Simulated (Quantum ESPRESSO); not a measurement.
# Sn2Pt (Fm-3m) in Quantum ESPRESSO: notebook

The runs below take Sn2Pt through single point, equation of state, with r2SCAN.

Everything below comes from runs of Quantum ESPRESSO 7.5. Logs are shortened: lines on timing, memory, paths and dates and some standing lists are left out, and cuts for length are marked.

### 1 The crystal as given

The structure is cubic, space group Fm-3m (No. 225). The conventional cell has a = 6.425 Å, b = 6.425 Å, c = 6.425 Å, α = 90.00°, β = 90.00°, γ = 90.00°. Pt (site symmetry m-3m) is surrounded by 8 Sn at 2.78 Å. Around Sn (site symmetry -43m) lie 4 Pt at 2.78 Å.

### 2 Single point, r2SCAN, 20.78 Å³/atom

Contents of pw.in:

```
&CONTROL
  calculation = 'scf'
  prefix = 'pwscf'
  outdir = './tmp'
  pseudo_dir = './pseudo'
  tstress = .true.
  disk_io = 'nowf'
/
&SYSTEM
  ibrav = 0
  nat = 3
  ntyp = 2
  ecutwfc = 70
  nbnd = 32
  input_dft = 'r2scan'
  occupations = 'smearing'
  smearing = 'fd'
  degauss = 0.00367493
  nosym = .true.
  nr1 = 48
  nr2 = 48
  nr3 = 48
/
&ELECTRONS
  conv_thr = 1d-08
  electron_maxstep = 120
  mixing_beta = 0.5
/
ATOMIC_SPECIES
Pt   195.0840 Pt_ONCV_PBE-1.2.upf
Sn   118.7100 Sn_ONCV_PBE-1.2.upf
CELL_PARAMETERS angstrom
   0.0000000000    3.1469203742    3.1469203742
   3.1469203742    0.0000000000    3.1469203742
   3.1469203742    3.1469203742    0.0000000000
ATOMIC_POSITIONS crystal
Pt     0.0000000000    0.0000000000    0.0000000000
Sn     0.7500000000    0.7500000000    0.7500000000
Sn     0.2500000000    0.2500000000    0.2500000000
K_POINTS automatic
4 4 4 0 0 0
```

Potentials or basis: SG15 PBE 1.2.

Launch:

```sh
> OMP_NUM_THREADS=1 mpirun -n 2 pw.x -nk 2 -in pw.in > pw.out
```

pw.out:

```text
This program is part of the open-source Quantum ESPRESSO suite
     for quantum simulation of materials; please cite
         "P. Giannozzi et al., J. Phys.:Condens. Matter 21 395502 (2009);
         "P. Giannozzi et al., J. Phys.:Condens. Matter 29 465901 (2017);
         "P. Giannozzi et al., J. Chem. Phys. 152 154105 (2020);
     in publications or presentations arising from this work. More details at

     IMPORTANT: XC functional enforced from input :
     Exchange-correlation= R2SCAN
                           (   0   0   0   0   0 497 498)
     Any further DFT definition will be discarded
     Please, verify this is what you really want

     K-points division:     npool     =       2
     Subspace diagonalization in iterative solution of the eigenvalue problem:
     a serial algorithm will be used

     G-vector sticks info
     --------------------
     sticks:   dense  smooth     PW     G-vecs:    dense   smooth      PW
     Sum        1369    1369    397                33319    33319    5209

     Using Slab Decomposition

     bravais-lattice index     =            0
     lattice parameter (alat)  =       8.4101  a.u.
     unit-cell volume          =     420.6141 (a.u.)^3
     number of atoms/cell      =            3
     number of atomic types    =            2
     number of electrons       =        46.00
     number of Kohn-Sham states=           32
     kinetic-energy cutoff     =      70.0000  Ry
     charge density cutoff     =     280.0000  Ry
     scf convergence threshold =      1.0E-08
     mixing beta               =       0.5000
     number of iterations used =            8  plain     mixing
     Exchange-correlation= R2SCAN
                           (   0   0   0   0   0 497 498)

     celldm(1)=   8.410070  celldm(2)=   0.000000  celldm(3)=   0.000000
     celldm(4)=   0.000000  celldm(5)=   0.000000  celldm(6)=   0.000000

     crystal axes: (cart. coord. in units of alat)
               a(1) = (   0.000000   0.707107   0.707107 )
               a(2) = (   0.707107   0.000000   0.707107 )
               a(3) = (   0.707107   0.707107   0.000000 )

     reciprocal axes: (cart. coord. in units 2 pi/alat)
               b(1) = ( -0.707107  0.707107  0.707107 )
               b(2) = (  0.707107 -0.707107  0.707107 )
               b(3) = (  0.707107  0.707107 -0.707107 )

     PseudoPot. # 1 for Pt read from file:
     Pt_ONCV_PBE-1.2.upf
     Pseudo is Norm-conserving, Zval = 18.0
     Generated using ONCVPSP code by D. R. Hamann
     Using radial grid of  602 points,  8 beta functions with:
                l(1) =   0
                l(2) =   0
                l(3) =   1
                l(4) =   1
                l(5) =   2
                l(6) =   2
                l(7) =   3
                l(8) =   3

     PseudoPot. # 2 for Sn read from file:
     Sn_ONCV_PBE-1.2.upf
     Pseudo is Norm-conserving, Zval = 14.0
     Generated using ONCVPSP code by D. R. Hamann
     Using radial grid of  602 points,  6 beta functions with:
                l(1) =   0
                l(2) =   0
                l(3) =   1
                l(4) =   1
                l(5) =   2
                l(6) =   2

     atomic species   valence    mass     pseudopotential
     Pt               18.00   195.08400     Pt( 1.00)
     Sn               14.00   118.71000     Sn( 1.00)

     No symmetry found

   Cartesian axes

     site n.     atom                  positions (alat units)
         1        Pt     tau(   1) = (   0.0000000   0.0000000   0.0000000  )
         2        Sn     tau(   2) = (   1.0606602   1.0606602   1.0606602  )
         3        Sn     tau(   3) = (   0.3535534   0.3535534   0.3535534  )

     number of k points=    36  Fermi-Dirac smearing, width (Ry)=  0.0037
                       cart. coord. in units 2pi/alat
        k(    1) = (   0.0000000   0.0000000   0.0000000), wk =   0.0312500
        k(    2) = (   0.1767767   0.1767767  -0.1767767), wk =   0.0625000
        k(    3) = (  -0.3535534  -0.3535534   0.3535534), wk =   0.0312500
        k(    4) = (   0.1767767  -0.1767767   0.1767767), wk =   0.0625000
        k(    5) = (   0.3535534   0.0000000   0.0000000), wk =   0.0625000
        k(    6) = (  -0.1767767  -0.5303301   0.5303301), wk =   0.0625000
[... 28 lines left out ...]
        k(   35) = (   0.1767767   0.1767767  -0.8838835), wk =   0.0625000
        k(   36) = (  -0.3535534  -0.3535534  -0.3535534), wk =   0.0312500

     Dense  grid:    33319 G-vectors     FFT dimensions: (  48,  48,  48)

     WARNING: libxc functional with ID  497 depends
      on external parameters: check the user_guide of
      QE if you need to modify them or to check their
      default values.

     WARNING: libxc functional with ID  498 depends
      on external parameters: check the user_guide of
      QE if you need to modify them or to check their
      default values.

     Initial potential from superposition of free atoms

     starting charge      45.7998, renormalised to      46.0000
     Starting wfcs are random

     Self-consistent Calculation

     iteration #  1     ecut=    70.00 Ry     beta= 0.50
     Davidson diagonalization with overlap
     ethr =  1.00E-02,  avg # of iterations =  9.5

     total energy              =    -482.26531527 Ry
     estimated scf accuracy    <      38.96287526 Ry

     iteration #  2     ecut=    70.00 Ry     beta= 0.50
     Davidson diagonalization with overlap
     ethr =  1.00E-02,  avg # of iterations =  1.0

     total energy              =    -482.51473486 Ry
     estimated scf accuracy    <      11.79330750 Ry

     iteration #  3     ecut=    70.00 Ry     beta= 0.50
     Davidson diagonalization with overlap
     ethr =  1.00E-02,  avg # of iterations =  1.0

     total energy              =    -482.51393642 Ry
     estimated scf accuracy    <       0.47113612 Ry

     iteration #  4     ecut=    70.00 Ry     beta= 0.50
     Davidson diagonalization with overlap
     ethr =  1.02E-03,  avg # of iterations =  1.2

     total energy              =    -482.53405028 Ry
     estimated scf accuracy    <       0.00531022 Ry

     iteration #  5     ecut=    70.00 Ry     beta= 0.50
     Davidson diagonalization with overlap
     ethr =  1.15E-05,  avg # of iterations =  5.1

     total energy              =    -482.53478385 Ry
     estimated scf accuracy    <       0.00133926 Ry

     iteration #  6     ecut=    70.00 Ry     beta= 0.50
     Davidson diagonalization with overlap
     ethr =  2.91E-06,  avg # of iterations =  1.6

     total energy              =    -482.53482334 Ry
     estimated scf accuracy    <       0.00010192 Ry

     iteration #  7     ecut=    70.00 Ry     beta= 0.50
     Davidson diagonalization with overlap
     ethr =  2.22E-07,  avg # of iterations =  1.7

     total energy              =    -482.53482795 Ry
     estimated scf accuracy    <       0.00000501 Ry

     iteration #  8     ecut=    70.00 Ry     beta= 0.50
     Davidson diagonalization with overlap
     ethr =  1.09E-08,  avg # of iterations =  2.3

     total energy              =    -482.53482860 Ry
     estimated scf accuracy    <       0.00000017 Ry

     iteration #  9     ecut=    70.00 Ry     beta= 0.50
     Davidson diagonalization with overlap
     ethr =  3.59E-10,  avg # of iterations =  3.6

     total energy              =    -482.53482865 Ry
     estimated scf accuracy    <       0.00000006 Ry

     iteration # 10     ecut=    70.00 Ry     beta= 0.50
     Davidson diagonalization with overlap
     ethr =  1.29E-10,  avg # of iterations =  1.1

     End of self-consistent calculation

          k = 0.0000 0.0000 0.0000 (  4111 PWs)   bands (ev):

   -84.9242 -37.9631 -37.9631 -37.9631  -4.6298  -4.6298  -4.4887  -4.4887
    -4.4887  -4.2819  -4.2819  -4.2819  -4.1150  -4.1150   4.3462  11.3516
    11.3516  11.3516  13.2459  13.2459  14.3453  20.0972  20.0972  20.0972
    20.3262  20.3262  20.3262  21.8224  21.8224  21.8224  22.3009  25.7076

          k = 0.1768 0.1768-0.1768 (  4173 PWs)   bands (ev):

   -84.9242 -37.9635 -37.9631 -37.9631  -4.5561  -4.5561  -4.4756  -4.4574
    -4.4574  -4.3104  -4.3104  -4.3044  -4.1933  -4.1933   5.1483   9.8277
    11.6683  11.6683  13.1340  13.1340  14.7380  16.8153  17.9272  17.9272
    19.8642  20.7050  20.7050  22.4552  23.6945  23.6945  27.8582  28.7809

          k =-0.3536-0.3536 0.3536 (  4164 PWs)   bands (ev):

   -84.9242 -37.9640 -37.9632 -37.9632  -4.4174  -4.3892  -4.3892  -4.3847
    -4.3847  -4.3798  -4.3798  -4.3733  -4.3651  -4.3651   6.7978   7.9973
    11.9096  11.9096  12.7925  13.3011  13.3011  16.5621  16.5622  18.2302
    18.5937  20.5300  20.5300  26.1531  26.1893  26.1893  26.2767  29.4872

          k = 0.1768-0.1768 0.1768 (  4173 PWs)   bands (ev):

   -84.9242 -37.9635 -37.9631 -37.9631  -4.5561  -4.5561  -4.4756  -4.4574
    -4.4574  -4.3104  -4.3104  -4.3044  -4.1933  -4.1933   5.1483   9.8277
    11.6683  11.6683  13.1340  13.1340  14.7380  16.8153  17.9272  17.9272
    19.8642  20.7050  20.7050  22.4552  23.6945  23.6945  27.8582  28.7809

          k = 0.3536 0.0000 0.0000 (  4168 PWs)   bands (ev):

   -84.9242 -37.9636 -37.9632 -37.9632  -4.6147  -4.5157  -4.4763  -4.4369
    -4.4369  -4.3259  -4.3259  -4.2941  -4.2701  -4.1184   5.4386   9.8819
    11.7389  11.7389  12.5153  13.2934  15.4367  16.1381  16.1491  16.1491
    20.1836  21.9240  22.6847  22.6847  25.6962  25.6962  26.0447  27.3463

          k =-0.1768-0.5303 0.5303 (  4165 PWs)   bands (ev):

   -84.9242 -37.9639 -37.9634 -37.9632  -4.5385  -4.4915  -4.4360  -4.3872
    -4.3858  -4.3793  -4.3731  -4.3355  -4.2991  -4.1995   7.1165   8.6465
    11.3375  12.2001  12.2081  13.1282  13.2426  14.7012  15.1753  17.7915
    21.5842  21.7519  22.4187  23.3371  26.6644  27.2784  28.2878  29.3058

          k = 0.0000-0.3536 0.3536 (  4163 PWs)   bands (ev):

   -84.9242 -37.9637 -37.9634 -37.9632  -4.5393  -4.4632  -4.4313  -4.3915
    -4.3847  -4.3813  -4.3721  -4.3301  -4.3173  -4.2138   6.4125   8.9699
    11.4260  12.2629  12.7467  12.8621  13.5745  14.4075  16.7672  18.7270
    19.5388  21.1048  22.5459  23.8272  24.4183  26.0781  28.0996  28.8047
[... 164 lines left out ...]
   -84.9242 -37.9637 -37.9634 -37.9632  -4.5393  -4.4632  -4.4313  -4.3915
    -4.3847  -4.3813  -4.3721  -4.3301  -4.3173  -4.2138   6.4125   8.9699
    11.4260  12.2629  12.7467  12.8621  13.5745  14.4075  16.7672  18.7270
    19.5388  21.1048  22.5459  23.8272  24.4183  26.0781  28.0996  28.8047

          k = 0.1768-0.8839 0.1768 (  4165 PWs)   bands (ev):

   -84.9242 -37.9639 -37.9634 -37.9632  -4.5385  -4.4915  -4.4360  -4.3872
    -4.3858  -4.3793  -4.3731  -4.3355  -4.2991  -4.1995   7.1165   8.6465
    11.3375  12.2001  12.2081  13.1282  13.2426  14.7012  15.1753  17.7915
    21.5842  21.7519  22.4187  23.3371  26.6644  27.2784  28.2878  29.3058

          k = 0.3536-0.7071 0.0000 (  4156 PWs)   bands (ev):

   -84.9242 -37.9637 -37.9637 -37.9633  -4.5122  -4.5122  -4.4745  -4.4402
    -4.3766  -4.3766  -4.3386  -4.3098  -4.2432  -4.2432   8.4216   8.4216
    10.3458  11.2487  12.9680  13.2164  13.2164  13.3683  14.8379  19.8400
    19.8400  22.2434  22.9509  24.4146  26.6584  28.4513  28.4513  29.7038

          k = 0.0000 0.0000-0.7071 (  4184 PWs)   bands (ev):

   -84.9242 -37.9641 -37.9633 -37.9633  -4.5996  -4.5420  -4.4647  -4.3838
    -4.3838  -4.3702  -4.3702  -4.3223  -4.2637  -4.1217   7.9620   9.0948
     9.6293  12.9543  12.9543  13.3425  13.4061  13.5161  13.5161  16.8941
    19.8210  25.2522  25.2522  25.6199  27.1669  28.3199  28.6953  28.8989

          k = 0.1768 0.1768-0.8839 (  4165 PWs)   bands (ev):

   -84.9242 -37.9639 -37.9634 -37.9632  -4.5385  -4.4915  -4.4360  -4.3872
    -4.3858  -4.3793  -4.3731  -4.3355  -4.2991  -4.1995   7.1165   8.6465
    11.3375  12.2001  12.2081  13.1282  13.2426  14.7012  15.1753  17.7915
    21.5842  21.7519  22.4187  23.3371  26.6644  27.2784  28.2878  29.3058

          k =-0.3536-0.3536-0.3536 (  4164 PWs)   bands (ev):

   -84.9242 -37.9640 -37.9632 -37.9632  -4.4174  -4.3892  -4.3892  -4.3847
    -4.3847  -4.3798  -4.3798  -4.3733  -4.3651  -4.3651   6.7978   7.9973
    11.9096  11.9096  12.7925  13.3011  13.3011  16.5621  16.5621  18.2302
    18.5937  20.5300  20.5300  26.1531  26.1893  26.1893  26.2767  29.4872

     the Fermi energy is    17.6324 ev

!    total energy              =    -482.53482865 Ry
     estimated scf accuracy    <          6.1E-09 Ry
     smearing contrib. (-TS)   =      -0.00049626 Ry
     internal energy E=F+TS    =    -482.53433239 Ry

     The total energy is F=E-TS. E is the sum of the following terms:
     one-electron contribution =    -153.55604633 Ry
     hartree contribution      =     102.50309568 Ry
     xc contribution           =     -51.59013025 Ry
     ewald contribution        =    -379.89125149 Ry

     convergence has been achieved in  10 iterations

     Computing stress (Cartesian axis) and pressure

          total   stress  (Ry/bohr**3)                   (kbar)     P=      105.37
   0.00071632  -0.00000000  -0.00000001          105.37       -0.00       -0.00
  -0.00000000   0.00071632   0.00000000           -0.00      105.37        0.00
  -0.00000001   0.00000000   0.00071632           -0.00        0.00      105.37

=------------------------------------------------------------------------------=
   JOB DONE.
=------------------------------------------------------------------------------=
```

Wall time 63 s (2 MPI ranks of AMD EPYC 9R45 (Zen 5), shared host); peak memory 0.28 GiB.

What came out:

- Free energy: -6565.2208 eV
- Pressure: 10.5 GPa
- Band gap on the k mesh: none (metal or under the smearing width)

Caveat: the k mesh is coarse (spacing up to 0.43 Å⁻¹), so the values aren't converged; the potentials were made for another functional, which shifts forces and pressure.

### 3 Single point, r2SCAN, 21.22 Å³/atom

Changes to pw.in since step 2:

```diff
@@ -32,5 +32,5 @@
 CELL_PARAMETERS angstrom
-   0.0000000000    3.1469203742    3.1469203742
-   3.1469203742    0.0000000000    3.1469203742
-   3.1469203742    3.1469203742    0.0000000000
+   0.0000000000    3.1690825155    3.1690825155
+   3.1690825155    0.0000000000    3.1690825155
+   3.1690825155    3.1690825155    0.0000000000
 ATOMIC_POSITIONS crystal
```

Potentials or basis: SG15 PBE 1.2.

Launch:

```sh
> OMP_NUM_THREADS=1 mpirun -n 2 pw.x -nk 2 -in pw.in > pw.out
```

Run time: 64 s. Hardware: 2 MPI ranks of AMD EPYC 9R45 (Zen 5), shared host; peak memory 0.28 GiB.

It converged, with:

```
Free energy            : -6565.2945 eV
Pressure               : 7.2 GPa
Band gap on the k mesh : none (metal or under the smearing width)
```

Caveat: the k mesh is coarse (spacing up to 0.43 Å⁻¹), so the values aren't converged; the potentials were made for another functional, which shifts forces and pressure.

### 4 Single point, r2SCAN, 21.66 Å³/atom

Changes to pw.in since step 3:

```diff
@@ -32,5 +32,5 @@
 CELL_PARAMETERS angstrom
-   0.0000000000    3.1690825155    3.1690825155
-   3.1690825155    0.0000000000    3.1690825155
-   3.1690825155    3.1690825155    0.0000000000
+   0.0000000000    3.1909389477    3.1909389477
+   3.1909389477    0.0000000000    3.1909389477
+   3.1909389477    3.1909389477    0.0000000000
 ATOMIC_POSITIONS crystal
```

Launch:

```sh
> OMP_NUM_THREADS=1 mpirun -n 2 pw.x -nk 2 -in pw.in > pw.out
```

Run time: 65 s. Hardware: 2 MPI ranks of AMD EPYC 9R45 (Zen 5), shared host; peak memory 0.3 GiB.

Results (log left out):

| Quantity | Value |
| --- | --- |
| Free energy | -6565.3419 eV |
| Pressure | 4.2 GPa |
| Band gap on the k mesh | none (metal or under the smearing width) |

Caveat: the k mesh is coarse (spacing up to 0.43 Å⁻¹), so the values aren't converged; the potentials were made for another functional, which shifts forces and pressure.

### 5 Single point, r2SCAN, 22.10 Å³/atom

Changes to pw.in since step 4:

```diff
@@ -32,5 +32,5 @@
 CELL_PARAMETERS angstrom
-   0.0000000000    3.1909389477    3.1909389477
-   3.1909389477    0.0000000000    3.1909389477
-   3.1909389477    3.1909389477    0.0000000000
+   0.0000000000    3.2125000000    3.2125000000
+   3.2125000000    0.0000000000    3.2125000000
+   3.2125000000    3.2125000000    0.0000000000
 ATOMIC_POSITIONS crystal
```

Launch:

```sh
> OMP_NUM_THREADS=1 mpirun -n 2 pw.x -nk 2 -in pw.in > pw.out
```

It took 60 s on 2 MPI ranks of AMD EPYC 9R45 (Zen 5), shared host; peak memory 0.28 GiB.

Results (log left out):

* Free energy: -6565.3661 eV
* Pressure: 1.5 GPa
* Band gap on the k mesh: none (metal or under the smearing width)

Caveat: the k mesh is coarse (spacing up to 0.42 Å⁻¹), so the values aren't converged; the potentials were made for another functional, which shifts forces and pressure.

### 6 Single point, r2SCAN, 22.54 Å³/atom

Changes to pw.in since step 5:

```diff
@@ -32,5 +32,5 @@
 CELL_PARAMETERS angstrom
-   0.0000000000    3.2125000000    3.2125000000
-   3.2125000000    0.0000000000    3.2125000000
-   3.2125000000    3.2125000000    0.0000000000
+   0.0000000000    3.2337754545    3.2337754545
+   3.2337754545    0.0000000000    3.2337754545
+   3.2337754545    3.2337754545    0.0000000000
 ATOMIC_POSITIONS crystal
```

Potentials or basis: SG15 PBE 1.2.

Launch:

```sh
> OMP_NUM_THREADS=1 mpirun -n 2 pw.x -nk 2 -in pw.in > pw.out
```

Wall time 65 s (2 MPI ranks of AMD EPYC 9R45 (Zen 5), shared host); peak memory 0.3 GiB.

Results (log left out):

```yaml
Free_energy: -6565.3696 eV
Pressure: -0.8 GPa
Band_gap_on_the_k_mesh: none (metal or under the smearing width)
```

Caveat: the k mesh is coarse (spacing up to 0.42 Å⁻¹), so the values aren't converged; the potentials were made for another functional, which shifts forces and pressure.

### 7 Single point, r2SCAN, 22.99 Å³/atom

Changes to pw.in since step 6:

```diff
@@ -32,5 +32,5 @@
 CELL_PARAMETERS angstrom
-   0.0000000000    3.2337754545    3.2337754545
-   3.2337754545    0.0000000000    3.2337754545
-   3.2337754545    3.2337754545    0.0000000000
+   0.0000000000    3.2547745848    3.2547745848
+   3.2547745848    0.0000000000    3.2547745848
+   3.2547745848    3.2547745848    0.0000000000
 ATOMIC_POSITIONS crystal
```

Launch:

```sh
> OMP_NUM_THREADS=1 mpirun -n 2 pw.x -nk 2 -in pw.in > pw.out
```

Wall time 61 s (2 MPI ranks of AMD EPYC 9R45 (Zen 5), shared host); peak memory 0.3 GiB.

The run converged. Its results:

```
Free energy            : -6565.3547 eV
Pressure               : -2.9 GPa
Band gap on the k mesh : none (metal or under the smearing width)
```

Caveat: the k mesh is coarse (spacing up to 0.42 Å⁻¹), so the values aren't converged; the potentials were made for another functional, which shifts forces and pressure.

### 8 Single point, r2SCAN, 23.43 Å³/atom

Changes to pw.in since step 7:

```diff
@@ -32,5 +32,5 @@
 CELL_PARAMETERS angstrom
-   0.0000000000    3.2547745848    3.2547745848
-   3.2547745848    0.0000000000    3.2547745848
-   3.2547745848    3.2547745848    0.0000000000
+   0.0000000000    3.2755061920    3.2755061920
+   3.2755061920    0.0000000000    3.2755061920
+   3.2755061920    3.2755061920    0.0000000000
 ATOMIC_POSITIONS crystal
```

Launch:

```sh
> OMP_NUM_THREADS=1 mpirun -n 2 pw.x -nk 2 -in pw.in > pw.out
```

It took 68 s on 2 MPI ranks of AMD EPYC 9R45 (Zen 5), shared host; peak memory 0.3 GiB.

The run converged. Its results:

| Item | Value |
| --- | --- |
| Free energy | -6565.3234 eV |
| Pressure | -4.7 GPa |
| Band gap on the k mesh | none (metal or under the smearing width) |

Caveat: the k mesh is coarse (spacing up to 0.42 Å⁻¹), so the values aren't converged; the potentials were made for another functional, which shifts forces and pressure.

### 9 Equation of state, r2SCAN

Potentials or basis: SG15 PBE 1.2.

No new run: the results of the series are fitted here.

What came out:

```
Equilibrium volume                      : 22.40 Å³/atom
Bulk modulus                            : 117 GPa
Pressure derivative of the bulk modulus : 5.0
```

Energy against volume, from the lowest point:
| volume (Å³/atom) | energy (meV/atom) |
| --- | --- |
| 20.776 | 49.59 |
| 21.218 | 25.03 |
| 21.660 | 9.21 |
| 22.102 | 1.15 |
| 22.544 | 0.00 |
| 22.986 | 4.97 |
| 23.428 | 15.37 |

Caveat: the k mesh is coarse (spacing up to 0.42 Å⁻¹), so the values aren't converged; the potentials were made for another functional, which shifts forces and pressure. The run has no spin-orbit coupling, so splittings on Pt are missing.
